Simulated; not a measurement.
**Al2O3 (Corundum): band gap by G0W0 on PBE**

How far does one-shot GW move the PBE gap of Al2O3 (Corundum)?

Calculated with an electronic-structure code; PBE, then G0W0 on it, plane waves, PAW.

**What was measured.**

- Gap 8.7 eV: optical band gap of host from absorption; optical absorption, quoted from earlier work; bulk crystal (high-purity reference sample) (quoted in “Multi-petahertz electron interference in Cr:Al2O3 solid-state material”, 2018, pmc:5906618).

## (1) Set-up

Symmetry: R-3c, No. 167, trigonal system. Conventional cell: a = 4.760 Å, b = 4.760 Å, c = 12.996 Å, α = 90.00°, β = 90.00°, γ = 120.00°. Nearest to Al lie 6 O at 1.85 to 1.97 Å. O has 4 Al at 1.85 to 1.97 Å nearest. Farther neighbours and most contacts between anions are not listed.

The cell and positions come from the Crystallography Open Database and are kept as given unless a step says otherwise. The default PAW set here is soft_2. Its files were made with PBE.

## (2) Bands along the symmetry lines

Levels along a band path and on the mesh show where this functional puts the band edges.

This step: DFT, PBE, plane waves, PAW.

Contents of input.yaml:

```yaml
crystal:
  lattice:
    - [2.38025, 1.3742379782, 4.3318666667]
    - [-2.38025, 1.3742379782, 4.3318666667]
    - [0.0, -2.7484759565, 4.3318666667]
  atoms:
    - { symbol: Al, position: [0.35216, 0.35216, 0.35216] }
    - { symbol: Al, position: [0.14784, 0.14784, 0.14784] }
    - { symbol: Al, position: [0.64784, 0.64784, 0.64784] }
    - { symbol: Al, position: [0.85216, 0.85216, 0.85216] }
    - { symbol: O, position: [0.55668, 0.94332, 0.25] }
    - { symbol: O, position: [0.25, 0.55668, 0.94332] }
    - { symbol: O, position: [0.94332, 0.25, 0.55668] }
    - { symbol: O, position: [0.44332, 0.05668, 0.75] }
    - { symbol: O, position: [0.75, 0.44332, 0.05668] }
    - { symbol: O, position: [0.05668, 0.75, 0.44332] }
kpoints:
  mp_grid: { grid: [6, 6, 6] }
  band_path:
    path:
      - [[0.0, 0.0, 0.0], [0.5, 0.5, 0.5], [0.7662395205643, 0.2337604794357, 0.5]]
      - [[0.5000000000014, -0.2337604794358, 0.2337604794368], [0.4999999999981, -2.580945159992e-12, -1.621654528566e-12], [0.0, 0.0, 0.0], [0.3668802397186, -0.3668802397186, -2.942912982652e-17]]
      - [[0.6331197602828, -8.434637607857e-15, 0.3668802397184], [0.5000000000026, 1.861410527624e-12, 0.5000000000016], [0.0, 0.0, 0.0]]
    npoints: 10
hamiltonian:
  xc: pbe
scf:
  occupations: { method: fermi_dirac, width: 0.02 }
  n_extra_bands: 7
output:
  forces: true
  stress: true
  eigenvalues: true
  write_density: true
  write_potential: true
  elf: true
  volumetric_format: npy
```

Launch:

```bash
> dft run input.yaml --threads 3 --pin off --max-ram 64512MiB --backend cuda --events-out ev --progress --plain --runs-dir out --devices 1 --max-vram 24GiB  # rebuilt from the run's record
```

Numbers of over 12 decimals in the logs are rounded to 6 here.

What it wrote:

```text
scf.n_extra_bands = 7 over 24 filled bands (N_el = 48.0): the run solves 31 bands
GPUs: using 1 of 1 available (devices: 1).
Engine: dft, x86_64-unknown-linux-gnu
Pseudopotentials: kind: paw
Pseudopotential: Al, paw, valence charge 3, recommended cutoff 420 eV (normal), Al.paw
Pseudopotential: O, paw, valence charge 6, recommended cutoff 420 eV (normal), O.paw
Functional definition: PBE
  parameter kappa = 0.804
  parameter beta = 0.066725
  exchange = pbe_x(kappa = kappa, mu = beta*pi^2/3)
  correlation = pbe_c(beta = beta)
device memory: the entry about to start is reckoned to put 1.6 GiB on a device that reports 76.9 GiB free (of which the cap on the GPU budget leaves the run 24.0 GiB)
GPU FFT provider: cuFFT
GPU libraries: cuBLAS 13.8.1, cuFFT 12.4.0, cuSOLVER 12.3.2
Crystal: 10 atoms, lattice volume = 85.018 Å³
Basis set: ecut = 420 eV, 1653 PW (Γ), exchange–correlation on 72×72×72 points (8 copies of the dense FFT grid, shifted against one another)
Bands: 31, of which v1, the nominal top of the filled ones, is band 24 counted from 1 (23 counted from 0)
Symmetry: 12 space group operations
Space group: R-3c (ITA 167), of the structure as read, at distance tolerance 4.4e-5 Å
k-points: 32 of 216
Non-local potential: Al, projectors of the file, l = 0: 2, l = 1: 2, l = 2: 1
Non-local potential: O, projectors of the file, l = 0: 2, l = 1: 2, l = 2: 1
PAW form: soft (Blöchl's): semilocal exchange-correlation on the pseudo side does not see the compensation charge
PAW one-centre angular grid: Al, 110 points (default); XC on 64 Gauss nodes
PAW one-centre angular grid: O, 110 points (default); XC on 64 Gauss nodes
Initial density: superposition of atomic densities (neutral atoms: chi_scale 0, normalization atom), corrected by the library's trained network
Initial wavefunctions: pseudopotential atomic-orbital guess
GPU buffer pool allocated for 46656 grid points (all kernels)
GPU transforms: local potential and band sums: pruned to the plane-wave sphere, on 36×36×36
Functional: x = pbe(κ = 0.804, μ = 0.219515), c = pbe(β = 0.066725)
SCF iter   1: F=—  HF=-5569.548875 eV  |F-HF|=—  |Δ(HF+E_count)|=         —  Δρ=1.66e-3  dr2=1.06e-3  ethr=1.77e-3  ⟨swp⟩=9.7  Hψ=5717  notcnv=0
preconditioner: auto → Resta (q_TF=auto, 2.480 Å⁻¹)  ε∞=3.7  [insulator: Δε(μ)=6.209 eV  Ē_g=16.861 eV  σ=0.020 eV  W_gap=1.00  n_scr=20 (ndim 8)  ℏωp=27.9 eV  f_vac=0.000  D(μ)=0.00/eV (n_scr^D=0)  ε∞_Penn≈3.7]
SCF iter   2: F=—  HF=-5569.550041 eV  |F-HF|=—  |Δ(HF+E_count)|=   1.17e-3  Δρ=8.81e-4  dr2=2.74e-4  ethr=2.21e-6  ⟨swp⟩=2.7  Hψ=2264  notcnv=0  defer=26
SCF iter   3: F=—  HF=-5569.550703 eV  |F-HF|=—  |Δ(HF+E_count)|=   6.62e-4  Δρ=1.75e-4  dr2=1.46e-5  ethr=5.70e-7  ⟨swp⟩=2.0  Hψ=1721  notcnv=0  defer=26
SCF iter   4: F=—  HF=-5569.550868 eV  |F-HF|=—  |Δ(HF+E_count)|=   1.65e-4  Δρ=4.34e-5  dr2=7.97e-7  ethr=3.04e-8  ⟨swp⟩=2.0  Hψ=1612  notcnv=0  defer=26
iter 5 did not close the SCF: its close was put off for the readings that it lacked (scf_convergence_deferred on its scf_iter line)
SCF iter   5: F=-5569.550868 eV  HF=-5569.550868 eV  |F-HF|=5.86e-8  |Δ(HF+E_count)|=   7.41e-7  Δρ=1.29e-5  dr2=8.42e-8  ethr=1.66e-9  ⟨swp⟩=2.0  Hψ=1725  notcnv=0  defer=26
SCF iter   6: F=-5569.550868 eV  HF=-5569.550868 eV  |F-HF|=1.60e-9  |Δ(HF+E_count)|=   1.98e-8  Δρ=2.24e-6  dr2=2.32e-9  ethr=1.75e-10  ⟨swp⟩=11.6  Hψ=6603  notcnv=0
SCF 1 converged in 6 iterations: F = -5569.550868 eV  dr2 = 2.32e-9
  greatest PAW one-centre occupation: 0.859 electrons in one spin orbital (limit 2), on the O atom at site 8 (counted from 0), in its partial waves of l = 0
device memory: the entry about to start is reckoned to put 3.1 GiB on a device that reports 76.0 GiB free (of which the cap on the GPU budget leaves the run 24.0 GiB)
NSCF: frozen V_eff on 73 k-points, pencils in batches of 32, up to order 140
SCF converged after 6 iterations
Free energy (F): -5569.550868 eV
Harris-Foulkes:  -5569.550868 eV  (|F-HF|=1.60e-9)
Internal energy: -5569.550868 eV  (E = F + TS)
E sigma→0 (E₀):  -5569.550868 eV
Fermi energy:    10.868631 eV
--- Per-component energies (eV) ---
  E_band       = 66.965504
  E_kinetic    = 1184.757189
  E_local      = -1979.098300  (includes V_loc(G=0)·N_el)
  E_nonlocal   = 324.568387
  E_hartree    = 734.070037
  E_xc         = -613.961188
  E_vxc        = -697.573883  (∫ρ·V_xc dr)
  E_paw        = -2822.171599  (= ΣΔE_a)
  E_vpaw       = -233.841840  (= ΣTr[D̂ρ^β])
  E_aug_tail   = 0.015174  (compensation charges beyond the density's cutoff)
  E_ewald      = -2397.730569
  E_smearing   = -0.000000  (= −TS)
  E_closure    = -0.000000  (closes the sum)
  Σ components = -5569.550868   (vs F -5569.550868, Δ=0.00e0)
--- Forces (eV/Å), atoms counted from 1 ---
  atom   1  Al    -0.00000000     0.00000000    -0.02900936
  atom   2  Al    -0.00000000    -0.00000000     0.02900936
  atom   3  Al     0.00000000    -0.00000000     0.02900936
  atom   4  Al     0.00000000     0.00000000    -0.02900936
  atom   5  O     -0.02508959    -0.00000000     0.00000000
  atom   6  O      0.01254480    -0.02172823    -0.00000000
  atom   7  O      0.01254480     0.02172823     0.00000000
  atom   8  O      0.02508959    -0.00000000     0.00000000
  atom   9  O     -0.01254480     0.02172823     0.00000000
  atom  10  O     -0.01254480    -0.02172823    -0.00000000
  max |Σ_I F_I| component: 1.50e-17 eV/Å
--- Stress (GPa, compression-positive) ---
        7.538154       0.000000       0.000000
        0.000000       7.538154       0.000000
        0.000000       0.000000       6.951241
  P = ⅓ Tr σ = 7.3425 GPa (73.425 kbar)
--- Band table (eV; the first three rows and the last of 32) ---
  k-point 0: bands = [... 20 lower, 7.2533, 7.7066, 7.7066, 7.7509, 13.9678, 16.9105, 18.5126, 19.2898, ... 3 higher]
  k-point 1: bands = [... 20 lower, 7.0658, 7.4032, 7.6666, 7.7001, 14.5977, 17.4177, 18.0775, 18.9780, ... 3 higher]
  k-point 2: bands = [... 20 lower, 6.9074, 7.1998, 7.5192, 7.5646, 15.9118, 17.5684, 17.9221, 18.2813, ... 3 higher]
  k-point 31: bands = [... 20 lower, 7.3683, 7.3683, 7.3683, 7.3683, 16.4293, 16.4293, 18.8590, 18.8590, ... 3 higher]
```

Run time: 5.2 s. Hardware: 1 × NVIDIA H100 80GB HBM3 (shared by 3 runs) with 3 threads of AMD EPYC 7R13 (Zen 3), shared host; peak memory 1 GiB; 3.1 s of CPU time.

Reading the cycles: dr2 is the Hartree energy of the density residual (eV), the measure of convergence; HF is the Harris–Foulkes estimate of the energy, which meets the free energy F at convergence.

This step gave:

```
pressure             : 7.343 GPa
filled bands         : 24
gap                  : 6.217 eV
valence top at       : Γ
conduction bottom at : Γ
least direct gap     : 6.217 eV
```

Over mesh and path the gap is 6.217 eV, direct, at k = Γ. The pressure in this cell is 7 GPa; the cell is kept.

Electronic bands along the path, in eV, zero at the top of the highest nominally filled band:

| point | band 21 | band 22 | band 23 | band 24 | band 25 | band 26 | band 27 | band 28 |
| --- | --- | --- | --- | --- | --- | --- | --- | --- |
| Γ | -0.50 | -0.04 | -0.04 | 0.00 | 6.22 | 9.16 | 10.76 | 11.54 |
| halfway | -0.51 | -0.51 | -0.11 | -0.11 | 7.20 | 9.21 | 10.60 | 11.67 |
| T | -0.38 | -0.38 | -0.38 | -0.38 | 8.68 | 8.68 | 11.11 | 11.11 |
| halfway | -0.85 | -0.85 | -0.54 | -0.54 | 9.38 | 9.38 | 10.81 | 10.81 |
| H2 | -0.85 | -0.85 | -0.51 | -0.51 | 9.71 | 9.71 | 10.13 | 10.13 |
| jump to H0 | -0.85 | -0.85 | -0.51 | -0.51 | 9.71 | 9.71 | 10.13 | 10.13 |
| halfway | -0.84 | -0.84 | -0.32 | -0.32 | 9.38 | 9.38 | 9.86 | 9.86 |
| L | -0.91 | -0.91 | -0.27 | -0.27 | 9.47 | 9.47 | 9.65 | 9.65 |
| halfway | -0.76 | -0.45 | -0.15 | -0.11 | 7.47 | 10.07 | 10.16 | 10.80 |
| Γ | -0.50 | -0.04 | -0.04 | 0.00 | 6.22 | 9.16 | 10.76 | 11.54 |
| halfway | -0.85 | -0.53 | -0.17 | -0.09 | 7.89 | 9.78 | 10.34 | 10.48 |
| S0 | -0.89 | -0.84 | -0.56 | -0.29 | 9.51 | 9.55 | 9.76 | 10.23 |
| jump to S2 | -0.89 | -0.84 | -0.56 | -0.29 | 9.51 | 9.55 | 9.76 | 10.23 |
| halfway | -0.96 | -0.84 | -0.74 | -0.27 | 9.61 | 9.80 | 9.80 | 10.24 |
| F | -1.03 | -0.92 | -0.74 | -0.26 | 9.64 | 9.73 | 9.94 | 10.41 |
| halfway | -0.97 | -0.60 | -0.26 | -0.17 | 7.73 | 10.13 | 10.18 | 10.76 |
| Γ | -0.50 | -0.04 | -0.04 | 0.00 | 6.22 | 9.16 | 10.76 | 11.54 |

Electrostatic potential energy in the ac plane of the conventional cell at fractional y = 0.000, with atoms of Al and O within 0.2 Å of it. With pseudopotentials it is smooth inside the atoms' cores, unlike the true potential.

Ten even steps from '0' (-34 eV) to '9' (13 eV), each cell a mean:
```
99997789999999
78840039999987
66651159999866
86688899999757
66799999877766
88999998300488
77899999511587
65689999988766
86677789999757
66740039999866
89961149999998
99999889999999
99999998778999
78999996102787
66789997213766
86689999988757
66776799999866
88610169999988
77731279999987
65688999999766
86689999777757
66799996101666
89999997213898
99999999889999
```
Columns run along a (4.8 Å; values clipped at the 3rd and 97th percentile), rows up along c (13.0 Å), edges of the conventional cell, whose origin can differ from the input's. Atoms in or near the plane, at fractional coordinates: Al at (0.00, 0.35), Al at (0.00, 0.15), Al at (0.00, 0.65), Al at (0.00, 0.85), O at (0.31, 0.25), O at (0.33, 0.92), O at (0.36, 0.58), O at (0.69, 0.75), O at (0.67, 0.08), O at (0.64, 0.42).

ELF in the ac plane of the conventional cell at fractional y = 0.000, with atoms of Al and O within 0.2 Å of it. It is the smooth field of the valence electrons, not physical close to the nuclei.

Values, 24 rows by 14 columns, each cell a mean:
```
0.04 0.11 0.34 0.58 0.69 0.70 0.59 0.32 0.13 0.09 0.06 0.04 0.04 0.04
0.08 0.33 0.72 0.80 0.62 0.59 0.77 0.62 0.19 0.04 0.05 0.08 0.10 0.08
0.03 0.27 0.73 0.82 0.71 0.69 0.79 0.59 0.16 0.04 0.06 0.09 0.07 0.03
0.02 0.04 0.27 0.47 0.56 0.59 0.47 0.21 0.12 0.18 0.22 0.20 0.07 0.02
0.04 0.08 0.10 0.09 0.08 0.09 0.12 0.32 0.59 0.70 0.74 0.73 0.49 0.11
0.12 0.13 0.11 0.07 0.04 0.05 0.23 0.67 0.77 0.56 0.61 0.80 0.64 0.22
0.11 0.13 0.11 0.07 0.04 0.04 0.20 0.60 0.77 0.66 0.69 0.81 0.64 0.21
0.02 0.04 0.09 0.14 0.17 0.19 0.15 0.21 0.42 0.57 0.62 0.59 0.35 0.06
0.02 0.08 0.43 0.64 0.70 0.72 0.63 0.33 0.10 0.09 0.11 0.11 0.04 0.02
0.04 0.34 0.78 0.83 0.63 0.59 0.79 0.64 0.19 0.04 0.06 0.10 0.09 0.05
0.07 0.27 0.64 0.78 0.70 0.68 0.77 0.56 0.17 0.04 0.04 0.07 0.08 0.07
0.02 0.06 0.20 0.40 0.55 0.57 0.43 0.23 0.18 0.18 0.13 0.06 0.03 0.02
0.03 0.04 0.04 0.05 0.08 0.10 0.20 0.48 0.67 0.71 0.64 0.46 0.20 0.05
0.07 0.09 0.09 0.06 0.04 0.08 0.42 0.76 0.69 0.55 0.74 0.79 0.54 0.14
0.02 0.05 0.09 0.08 0.05 0.07 0.38 0.75 0.75 0.66 0.78 0.81 0.52 0.07
0.02 0.02 0.15 0.22 0.20 0.14 0.14 0.35 0.56 0.58 0.52 0.38 0.12 0.01
0.05 0.29 0.66 0.75 0.73 0.66 0.46 0.18 0.09 0.09 0.09 0.09 0.09 0.06
0.14 0.43 0.78 0.72 0.52 0.69 0.77 0.45 0.09 0.04 0.06 0.09 0.13 0.13
0.12 0.42 0.78 0.77 0.63 0.74 0.72 0.38 0.08 0.04 0.06 0.09 0.13 0.12
0.03 0.18 0.51 0.62 0.61 0.50 0.30 0.15 0.17 0.18 0.16 0.12 0.06 0.03
0.02 0.02 0.08 0.12 0.10 0.08 0.19 0.51 0.70 0.71 0.67 0.56 0.22 0.02
0.04 0.07 0.10 0.08 0.04 0.08 0.43 0.78 0.70 0.55 0.76 0.83 0.59 0.11
0.06 0.08 0.07 0.05 0.04 0.07 0.36 0.72 0.73 0.66 0.76 0.74 0.46 0.12
0.02 0.03 0.04 0.09 0.16 0.19 0.18 0.32 0.52 0.58 0.48 0.30 0.11 0.03
```
Columns run along a (4.8 Å), rows up along c (13.0 Å), edges of the conventional cell, whose origin can differ from the input's. Atoms in or near the plane, at fractional coordinates: Al at (0.00, 0.35), Al at (0.00, 0.15), Al at (0.00, 0.65), Al at (0.00, 0.85), O at (0.31, 0.25), O at (0.33, 0.92), O at (0.36, 0.58), O at (0.69, 0.75), O at (0.67, 0.08), O at (0.64, 0.42).

(Continued in part 2 of 2.)

[Paths, hosts, dates, memory and timing lines, banners, echoed tables and standing remarks are left out of the program output.]

[Logs are printed without paths, hosts, clocks, repeated set-up lines and the standing remarks that a program may print on its own settings, such as how far it seeks lower states.]

[Runs of the session that timed out or met a known fault of the program may be left out.]

[Cells called generated may have been cut or substituted from an entry of the Crystallography Open Database or the Materials Project.]

[Hosts, paths, dates, database ids (printed as entryN), source tags and the programs' standing remarks are cut or masked in the printed files.]

[Where an RPA ε∞ is given, it is that of the G0W0 mesh and is not shown converged in it. Names of k-points follow the symmetry that the program found, which can be lower than the space group named. Band edges on a path are those of the sampled points; other points can move an edge, and change direct to indirect where valleys lie close.]

[Hybrid gaps are those of their k-mesh and are not shown converged in it.]
